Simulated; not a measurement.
# EuCd2Sb2 (P-3m1): notebook, part 3 of 3

Earlier steps stand in the parts before.

**5. Relaxation of cell and atoms, PBEsol, collinear spin, ferromagnetic start, target pressure 10 GPa, at which the enthalpy is minimised**

input.yaml

```yaml
crystal:
  lattice:
    - [4.7439215846, 0.0, 0.0]
    - [-2.3719607923, 4.1083566058, 0.0]
    - [0.0, 0.0, 7.70451817]
  atoms:
    - { symbol: Eu, position: [0.0, 0.0, 0.0], spin: 7.0 }
    - { symbol: Sb, position: [0.3333333333, 0.6666666667, 0.24558791] }
    - { symbol: Sb, position: [0.6666666667, 0.3333333333, 0.75441209] }
    - { symbol: Cd, position: [0.3333333333, 0.6666666667, 0.63469581] }
    - { symbol: Cd, position: [0.6666666667, 0.3333333333, 0.36530419] }
hamiltonian:
  xc: pbesol
  pseudopotentials: { kind: paw }
magnetization:
  spin_polarized: true
kpoints:
  mp_grid: { grid: [7, 7, 4] }
scf:
  occupations: { method: fermi_dirac, width: 0.05 }
output:
  forces: true
  stress: true
  eigenvalues: true
relax:
  f_tol: 0.01
  max_steps: 40
  cell: { stress_tol: 0.05, p_target: 10.0 }
```

Potentials or basis: built-in PAW.

The run is started by

```console
$ dft run input.yaml --threads 2 --pin off --max-ram 5632MiB --backend cpu --events-out ev --progress --plain --runs-dir out
```

Standard output:

```text
Warning: RAYON_NUM_THREADS=2 ignored (pool sized by the plan → 2); use --threads N
Engine: dft, aarch64-unknown-linux-gnu
Pseudopotentials: kind: paw
Pseudopotential: Eu, paw, valence charge 17, recommended cutoff 420 eV (normal), Eu.paw
Pseudopotential: Sb, paw, valence charge 15, recommended cutoff 420 eV (normal), Sb.paw
Pseudopotential: Cd, paw, valence charge 20, recommended cutoff 420 eV (normal), Cd.paw
Functional definition: PBEsol
  exchange = pbesol_x
  correlation = pbesol_c
Crystal: 5 atoms, lattice volume = 150.159 Å³
[... 202 lines left out ...]
  k-point 1 ↑: bands = ["-89.6139", "-89.6131", "-50.7082", "-50.7082", "-50.7031", "-50.7031", "-50.6960", "-50.6903", "-27.4927", "-15.2109", "-15.2109", "-15.2061", "-15.2061", "-15.1843", "-15.1831", "-15.1709", "-15.1709", "-15.1661", "-15.1661", "-6.4424", "-6.3212", "-6.3212", "2.2378", "2.8759", "3.9862", "3.9862", "4.0200", "4.0200", "4.3367", "4.3367", "4.4363", "4.6249", "4.6249", "4.7347", "8.6060", "11.4712", "11.4712", "12.0174", "12.7269", "12.7269", "13.3842", "13.4891", "13.4891", "13.5260", "13.6986", "13.9983", "14.0504", "14.0504", "14.9689", "14.9689", "15.0686", "16.4306", "16.8368", "16.8368", "17.8562", "17.8562", "17.9531"]
  k-point 2 ↑: bands = ["-89.6139", "-89.6131", "-50.7082", "-50.7082", "-50.7031", "-50.7031", "-50.6960", "-50.6903", "-27.4927", "-15.2112", "-15.2112", "-15.2058", "-15.2058", "-15.1840", "-15.1833", "-15.1707", "-15.1707", "-15.1663", "-15.1663", "-6.4434", "-6.3212", "-6.3212", "2.4735", "2.7525", "3.9787", "3.9787", "4.0254", "4.0254", "4.3244", "4.3436", "4.3436", "4.4739", "4.6183", "4.6183", "9.6441", "11.0620", "11.6986", "11.6986", "12.4415", "12.4415", "13.3255", "13.4895", "13.4895", "13.5260", "13.5967", "13.8825", "13.8898", "13.8898", "14.9045", "14.9045", "15.1563", "17.2076", "17.4621", "17.4621", "18.0731", "18.2468", "18.2468"]
  k-point 27 ↓: bands = ["-89.6115", "-89.6114", "-50.7075", "-50.7056", "-50.7046", "-50.7012", "-50.6891", "-50.6882", "-24.4620", "-15.2131", "-15.2119", "-15.2117", "-15.2070", "-15.1871", "-15.1869", "-15.1747", "-15.1735", "-15.1728", "-15.1713", "-4.2817", "-4.2097", "-4.1474", "2.9173", "2.9595", "4.0956", "4.1912", "4.2031", "4.2738", "4.2992", "4.3507", "4.3885", "4.5474", "5.2223", "5.4878", "8.1940", "8.3311", "10.0681", "10.6561", "11.6216", "11.9808", "15.1389", "15.1758", "16.3968", "16.8596", "16.9819", "17.5271", "17.7853", "18.0751", "18.1157", "18.1527", "18.2092", "18.3030", "18.5522", "18.6367", "19.5686", "20.2424", "20.3364"]
--- Relaxed structure (6 steps of the walk, 6 accepted, 2 SCFs on fresh bases) ---
  F+E_penalty+E_count = -37850.66171102 eV   max|allowed force component| = 1.170e-3 eV/Å   (the final SCF, on the basis selected at the relaxed cell)
  cell:  # Å, volume = 121.6795 Å³
    - [4.494971475701424, -1.53558721294808e-32, -9.115948401499015e-17]
    - [-2.247485737850712, 3.8927594872438602, 4.557974200749508e-17]
    - [-1.4805048701551575e-16, -4.8389487079309134e-33, 6.953971186660911]
  atoms:
    - { symbol: Eu, position: [-3.1045032257851515e-34, -8.906887218988374e-35, 1.604241108089275e-19] }
    - { symbol: Sb, position: [0.3333333333333333, 0.6666666666666666, 0.22982695231866085] }
    - { symbol: Sb, position: [0.6666666666666666, 0.3333333333333333, 0.7701730476813393] }
    - { symbol: Cd, position: [0.3333333333333333, 0.6666666666666666, 0.6382775678566925] }
    - { symbol: Cd, position: [0.6666666666666666, 0.3333333333333333, 0.3617224321433078] }
```

Wall time 3.2 min (2 threads of Arm Neoverse V1, shared host); peak memory 0.7 GiB.

What came out:

```
Free energy                                            : -37850.6617 eV
Relaxed volume                                         : 24.34 Å³/atom
Relaxed cell                                           : a = 4.495 Å, b = 4.495 Å, c = 6.954 Å, α = 90.00°, β = 90.00°, γ = 120.00°
Space group after relaxing (to 0.05 Å)                 : P-3m1 (No. 164)
Energy change on relaxing (the enthalpy is what falls) : +98.4 meV/atom
Ionic steps                                            : 8
Pressure after relaxing                                : 10.0 GPa
Band gap on the k mesh                                 : none (metal or under the smearing width)
Net moment                                             : 6.99 μB per cell
Absolute moment                                        : 7.13 μB per cell
Site moments                                           : Eu +6.74; Sb -0.02; Cd +0.00 μB
```

Step by step:
```
step  energy change (eV)  largest force (eV/Å)  volume (Å³)
   1              0.0000                0.0179       150.16
   2              0.1430                0.4235       130.08
   3              0.6504                0.1295       119.29
   4              0.4677                0.0075       121.95
   5              0.4808                0.0048       121.74
   6              0.4885                0.0047       121.74
   7              0.4921                0.0012       121.68
   8              0.4921                0.0012       121.68
```

Final structure:
```
Eu Sb Cd
1.0
     4.49497    0.00000    0.00000
    -2.24749    3.89276    0.00000
     0.00000    0.00000    6.95397
Eu Sb Cd
1 2 2
Cartesian
  0.0000 0.0000 0.0000
  0.0000 2.5952 1.5982
  2.2475 1.2976 5.3558
  0.0000 2.5952 4.4386
  2.2475 1.2976 2.5154
```

Levels at points of the mesh, in eV from the Fermi level:
Spin up:
```csv
k point,band 43,band 44,band 45,band 46,band 47,band 48,band 49,band 50,band 51,band 52
"(0.00, 0.00, 0.00)",-0.43,-0.39,0.19,0.46,0.46,0.66,0.94,0.98,0.98,1.05
"(0.00, 0.00, -0.50)",-0.43,-0.39,-0.32,-0.03,-0.03,-0.03,0.99,0.99,1.24,3.29
```
Spin down:
```tsv
k point	band 36	band 37	band 38	band 39	band 40	band 41	band 42	band 43	band 44	band 45
(0.00, 0.00, 0.00)	-2.42	-2.42	-0.89	-0.29	-0.29	0.49	1.07	1.51	1.51	1.59
(0.00, 0.00, -0.50)	-2.68	-1.99	-1.99	-1.19	-1.19	0.08	0.99	1.53	1.53	3.28
```

Caveat: the volume moved by over 15 %; the plane-wave basis is chosen anew once the cell has moved, so the energies of steps on either side of that aren't comparable; spin-orbit coupling is left out, which moves the levels of the heavy elements; a cell with one magnetic atom can't hold antiferromagnetic order, which such compounds often take; without U or exact exchange the f levels are misplaced, which can shift volumes; the PAW data sets come from PBE, with cores solved anew for the run's functional, which leaves a small shift of forces and pressure.

**6. The runs side by side**

```csv
cell,target pressure (GPa),gap on the mesh (eV),pressure (GPa),moment (μB)
relaxed,0,none,0.0,6.96
relaxed to 2 GPa,2,none,2.0,6.96
relaxed to 5 GPa,5,none,5.0,6.97
relaxed to 10 GPa,10,none,10.0,6.99
```

Alike in all rows: task relaxation of cell and atoms; level PBEsol; potentials or basis built-in PAW; spin collinear, ferromagnetic start; k mesh 7 × 7 × 4; cutoff (eV) 420; smearing fermi-dirac 0.05 eV.

Caveats: the plane-wave basis is chosen anew once the cell has moved, so the energies of steps on either side of that aren't comparable; spin-orbit coupling is left out, which moves the levels of the heavy elements; a cell with one magnetic atom can't hold antiferromagnetic order, which such compounds often take; without U or exact exchange the f levels are misplaced, which can shift volumes; the PAW data sets come from PBE, with cores solved anew for the run's functional, which leaves a small shift of forces and pressure; the volume moved by over 15 % (some runs).

Absolute energies hang on the potentials; compare differences alone.
